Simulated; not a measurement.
Runs of the program on NiSe (Sederholmite). It takes space group P6_3/mmc (No. 194, hexagonal). The conventional cell has a = 3.661 Å, b = 3.661 Å, c = 5.356 Å, α = 90.00°, β = 90.00°, γ = 120.00°. Se (site symmetry -6m2) is surrounded by 6 Ni at 2.50 Å. Ni (site symmetry -3m) has 6 Se at 2.50 Å and 2 Ni at 2.68 Å as nearest neighbours.

```csv
task,level,potentials or basis,spin,U,cutoff (eV),points for each segment of the path,hubbard projectors,double counting,gap on the mesh (eV),pressure (GPa),moment (μB),V0 of scaled cells (Å³/atom),B0 (GPa)
density of states,PBE,built-in PAW,"collinear, ferromagnetic start",-,420,-,-,-,none,-0.2,0.00,-,-
band structure,LDA+U,built-in PAW,"collinear, ferromagnetic start",Ni d U = 6.2 eV,420,14,ortho-atomic (the default),fll (the default),none,-1.5,(a),-,-
band structure,PBE,JTH PAW,"collinear, ferromagnetic start",-,2400,14,-,-,none,0.5,0.00,-,-
equation of state,RPBE,built-in PAW,"collinear, ferromagnetic start",-,420,-,-,-,-,-,-,15.98,(c)
single point,PBE,built-in PAW,"collinear, ferromagnetic start",-,600,-,-,-,none,-0.2,0.00,-,-
band structure,LDA,built-in PAW,"collinear, ferromagnetic start",-,420,14,-,-,none,-10.0,0.00,-,-
equation of state,PBEsol,built-in PAW,"non-collinear, ferromagnetic start, SOC",-,420,-,-,-,-,-,-,14.76,(b)
```

Alike in all rows: cell as given; k mesh 8 × 8 × 5; smearing fermi-dirac 0.05 eV.

Question: Estimate the missing entries.

Answer: (a) 0.11; (b) 137; (c) 105.

Caveats: the starting moments weren't kept (some runs); the PAW data sets come from PBE, with cores solved anew for the run's functional, which leaves a small shift of forces and pressure (some runs); the cell was scaled at fixed shape and fractional positions, which overstates the stiffness of a crystal with free parameters, most of all of layers and chains (some runs); the magnetic or orbital state may not be the lowest (some runs); the potentials were made for another functional, which shifts forces and pressure (some runs).

A k mesh can miss the band edges, and rows without SOC leave out spin-orbit coupling on Se.

A gap of «none» marks a metal or a gap under the smearing width.

The runs don't all hold the same shells in valence.

Time and hardware: 7 timed runs behind this (inputs of 4 atoms) took 24 s to 9.7 min of wall time each (median 1.8 min), on 2 threads of Intel Xeon at 2.5 GHz (Skylake/Cascade Lake). For example: PBE single point, 24 s; LDA band structure, 36 s; RPBE equation of state, 1.8 min; PBE band structure, 3.8 min; LDA+U band structure, 7.9 min; PBEsol equation of state with spin-orbit coupling, 9.7 min. The times give a sense of scale, and aren't a controlled comparison. The hosts were shared, and the program was a development build.
